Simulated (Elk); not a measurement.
## Momentum density of Cu (Fm-3m)

```xyz
1
Lattice="0.0000 1.8075 1.8075 1.8075 0.0000 1.8075 1.8075 1.8075 0.0000" Properties=species:S:1:pos:R:3 pbc="T T T"
Cu    0.0000    0.0000    0.0000
```

The conventional cell has a = 3.615 Å, b = 3.615 Å, c = 3.615 Å, α = 90.00°, β = 90.00°, γ = 90.00°. Cu (atom 1) is surrounded by 12 Cu at 2.56 Å.

Level of theory, where no other is named: PBEsol, all-electron APW+lo in Elk 11.2.3 with local patches, scalar-relativistic. k mesh 14×14×14, Fermi-Dirac smearing of 0.027 eV, RKmax 7.5. Cell and positions are as listed in the database, not relaxed.

The momentum density of the 17 electrons in bands (cores left out) is summed up to 8 bohr⁻¹ and integrated over planes: J(p) = ∬ ρ(p) d²p⊥, in electrons a cell per bohr⁻¹, impulse approximation, no correlation correction.

(1) What are the directional profiles (Cartesian directions)?

(2) How many electrons have |p| along the first direction under 4 bohr⁻¹?

## Answers

(1) 

```csv
p (bohr⁻¹),J[100],J[110],J[111]
0.00,4.039,4.074,4.036
0.25,3.946,3.933,3.953
0.50,3.692,3.629,3.622
0.75,3.122,3.112,3.134
1.00,2.793,2.812,2.803
1.25,2.507,2.570,2.517
1.50,2.230,2.264,2.243
1.75,1.965,1.940,1.968
2.00,1.688,1.623,1.690
2.25,1.444,1.418,1.428
2.50,1.191,1.240,1.210
2.75,1.008,1.037,1.003
3.00,0.823,0.838,0.832
3.25,0.683,0.655,0.677
3.50,0.549,0.536,0.554
3.75,0.453,0.454,0.449
4.00,0.362,0.375,0.364
```

(2) Twice the area under J[100] is 15.15 (the cutoff trims the planes, and the coarse grid in p adds an error of a per cent or so) of 17; the rest lies at higher momentum, in the tails that orthogonality to the cores and any tightly bound shells give, or beyond the cutoff.

Keep in mind: this read-out of Elk was held against a second program or published values on a few crystals only; momentum cutoff trims the tails of tight shells; anisotropy of a metal carries mesh noise.

The Elk run behind this took 37 s of wall time on one thread of Intel Xeon Platinum 8488C (Sapphire Rapids). Command: `OMP_NUM_THREADS=1 elk`. The host was shared, so the time is rough.
